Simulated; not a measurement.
## Molecular dynamics of Mg₇O₈

input.yaml

```yaml
crystal:
  lattice:
    - [0.0, 3.93, 3.93]
    - [3.93, 0.0, 3.93]
    - [3.93, 3.93, 0.0]
  atoms:
    - { symbol: Mg, position: [0.0, 0.0, 0.0] }
    - { symbol: O, position: [0.25, 0.25, 0.25] }
    - { symbol: Mg, position: [0.0, 0.0, 0.5] }
    - { symbol: O, position: [0.25, 0.25, 0.75] }
    - { symbol: Mg, position: [0.0, 0.5, 0.0] }
    - { symbol: O, position: [0.25, 0.75, 0.25] }
    - { symbol: Mg, position: [0.0, 0.5, 0.5] }
    - { symbol: O, position: [0.25, 0.75, 0.75] }
    - { symbol: Mg, position: [0.5, 0.0, 0.0] }
    - { symbol: O, position: [0.75, 0.25, 0.25] }
    - { symbol: Mg, position: [0.5, 0.0, 0.5] }
    - { symbol: O, position: [0.75, 0.25, 0.75] }
    - { symbol: O, position: [0.75, 0.75, 0.25] }
    - { symbol: Mg, position: [0.5, 0.5, 0.5] }
    - { symbol: O, position: [0.75, 0.75, 0.75] }
basis:
  ecutwfc: 420.0
kpoints:
  mp_grid: { grid: [2, 2, 2] }
hamiltonian:
  xc: pbe
scf:
  occupations: { method: fermi_dirac, width: 0.05 }
  lower_state_search: "off"
md:
  timestep: 1
  n_steps: 100
  ensemble: npt_langevin
  temperature: 1500.0
  initial_velocities: maxwell_boltzmann
  seed: 833508
  friction: 0.05
  pressure: 0.0
  fix_cell: [shape]
```

Run as:

```bash
$ dft run input.yaml --threads 1 --pin off --max-ram 3072MiB --backend cpu --events-out ev --progress --plain --runs-dir out
```

It starts from an unrelaxed structure (largest force component 0.37 eV/Å).

Output, in part (step lines):

```
md step     0: t =     0.00 fs  T =  1400.0 K  F+E_penalty+E_count = -18016.99899287 eV  E_kin = 2.714460 eV  conserved = -18014.90486009 eV  P_inst = 49.9636 GPa  V = 121.3969 Å³  selection 1  (9 SCF iters)
md step     1: t =     1.00 fs  T =  1554.4 K  F+E_penalty+E_count = -18016.97103115 eV  E_kin = 3.013855 eV  conserved = -18014.90605980 eV  P_inst = 50.2082 GPa  V = 121.4112 Å³  selection 1  (11 SCF iters)
md step     2: t =     2.00 fs  T =  1621.4 K  F+E_penalty+E_count = -18016.90288655 eV  E_kin = 3.143755 eV  conserved = -18014.90582049 eV  P_inst = 50.4146 GPa  V = 121.4722 Å³  selection 1  (12 SCF iters)
md step     3: t =     3.00 fs  T =  1485.7 K  F+E_penalty+E_count = -18016.81001009 eV  E_kin = 2.880536 eV  conserved = -18014.90483151 eV  P_inst = 50.3249 GPa  V = 121.5954 Å³  selection 1  (11 SCF iters)
md step     4: t =     4.00 fs  T =  1350.1 K  F+E_penalty+E_count = -18016.71074653 eV  E_kin = 2.617671 eV  conserved = -18014.90388630 eV  P_inst = 50.2131 GPa  V = 121.7849 Å³  selection 1  (11 SCF iters)
md step     5: t =     5.00 fs  T =  1363.4 K  F+E_penalty+E_count = -18016.61498912 eV  E_kin = 2.643526 eV  conserved = -18014.90384691 eV  P_inst = 50.2369 GPa  V = 122.0528 Å³  selection 1  (9 SCF iters)
md step     6: t =     6.00 fs  T =  1363.7 K  F+E_penalty+E_count = -18016.51980470 eV  E_kin = 2.644011 eV  conserved = -18014.90396608 eV  P_inst = 50.2181 GPa  V = 122.3664 Å³  selection 1  (9 SCF iters)
md step     7: t =     7.00 fs  T =  1368.0 K  F+E_penalty+E_count = -18016.42517014 eV  E_kin = 2.652487 eV  conserved = -18014.90415540 eV  P_inst = 50.2098 GPa  V = 122.7176 Å³  selection 1  (9 SCF iters)
[... lines left out ...]
md step   100: t =   100.00 fs  T =  1811.3 K  F+E_penalty+E_count = -18017.50304051 eV  E_kin = 3.512001 eV  conserved = -18014.90583927 eV  P_inst = 4.9755 GPa  V = 160.9071 Å³  selection 4  (11 SCF iters)
```

The steps, from the saved trajectory:

| time (fs) | T (K) | potential energy less start (eV) | conserved less start (meV/atom) | P (GPa) | volume (Å³) |
| --- | --- | --- | --- | --- | --- |
| 0.0 | 1400 | 0.000 | 0.00 | 50.0 | 121.4 |
| 3.0 | 1486 | 0.189 | 0.00 | 50.3 | 121.6 |
| 6.0 | 1364 | 0.479 | 0.06 | 50.2 | 122.4 |
| 9.0 | 1398 | 0.772 | 0.07 | 50.0 | 123.5 |
| 12.0 | 1408 | 0.991 | 0.02 | 48.8 | 125.0 |
| 15.0 | 1086 | 0.981 | 0.15 | 45.6 | 127.0 |
| 18.0 | 923 | 0.492 | 0.16 | 40.1 | 129.7 |
| 21.0 | 876 | -0.119 | 0.22 | 34.7 | 132.4 |
| 24.0 | 926 | -0.606 | 0.12 | 30.0 | 135.0 |
| 27.0 | 1105 | -1.075 | 0.06 | 25.4 | 137.9 |
| 30.0 | 1080 | -1.478 | 0.09 | 20.5 | 141.1 |
| 33.0 | 1033 | -1.755 | 0.10 | 15.9 | 144.4 |
| 36.0 | 912 | -1.839 | 0.08 | 12.3 | 147.2 |
| 39.0 | 964 | -1.918 | 0.05 | 9.3 | 149.9 |
| 42.0 | 1291 | -1.978 | 0.03 | 6.8 | 152.4 |
| 45.0 | 1439 | -1.873 | 0.03 | 5.0 | 154.5 |
| 48.0 | 1305 | -1.672 | 0.06 | 3.4 | 156.3 |
| 51.0 | 1212 | -1.466 | 0.06 | 2.4 | 157.5 |
| 54.0 | 1340 | -1.243 | 0.01 | 2.1 | 158.9 |
| 57.0 | 1055 | -1.085 | 0.07 | 1.6 | 160.1 |
| 60.0 | 1188 | -1.105 | 0.08 | 1.8 | 161.1 |
| 63.0 | 1571 | -1.250 | 0.02 | 2.3 | 161.9 |
| 66.0 | 1880 | -1.259 | -0.10 | 3.4 | 162.1 |
| 69.0 | 1532 | -1.180 | 0.04 | 3.9 | 161.7 |
| 72.0 | 1831 | -1.174 | -0.02 | 5.0 | 161.0 |
| 75.0 | 2001 | -1.152 | -0.03 | 5.6 | 160.7 |
| 78.0 | 1912 | -1.084 | 0.02 | 5.4 | 160.8 |
| 81.0 | 1875 | -1.046 | -0.03 | 4.9 | 160.9 |
| 84.0 | 1676 | -1.098 | 0.04 | 3.9 | 161.0 |
| 87.0 | 1799 | -1.154 | 0.01 | 3.4 | 161.1 |
| 90.0 | 2055 | -1.083 | -0.06 | 3.4 | 161.3 |
| 93.0 | 1975 | -0.935 | 0.02 | 3.6 | 161.2 |
| 96.0 | 1593 | -0.678 | 0.03 | 3.9 | 161.1 |
| 99.0 | 1691 | -0.521 | -0.03 | 4.6 | 161.0 |

The run went to its last step. The conserved energy stayed within 0.22 meV per atom of its start (net change -0.065 meV per atom), so the integration is sound. The mean temperature of the second half is 12 % above the set value. A run of 0.1 ps of so small a system gives no equilibrium averages. Limits of this set-up: coarse k mesh. The cell's volume went from 121 to 161 Å³.

Mean squared displacements from the first frame to the last, about the centre of mass, the cell's change included: Mg 0.20 Å², O 0.22 Å².

Last frame:

```xyz
15
Lattice="0.0000 4.3170 4.3170 4.3170 0.0000 4.3170 4.3170 4.3170 0.0000" Properties=species:S:1:pos:R:3
Mg 0.001 0.017 0.055
O 1.913 2.513 1.918
Mg 2.490 2.373 -0.172
O 4.426 4.606 2.333
Mg 2.074 0.130 2.028
O 4.172 1.871 4.447
Mg 4.111 2.130 2.206
O 6.674 4.597 4.566
Mg 0.047 2.292 2.253
O 1.857 4.648 4.210
Mg 2.376 4.458 2.346
O 4.379 6.691 4.358
O 4.023 4.399 6.361
Mg 4.731 4.663 4.571
O 6.393 6.563 6.385
```

Time of the run: 7.5 min on 1 CPU thread of a shared host.
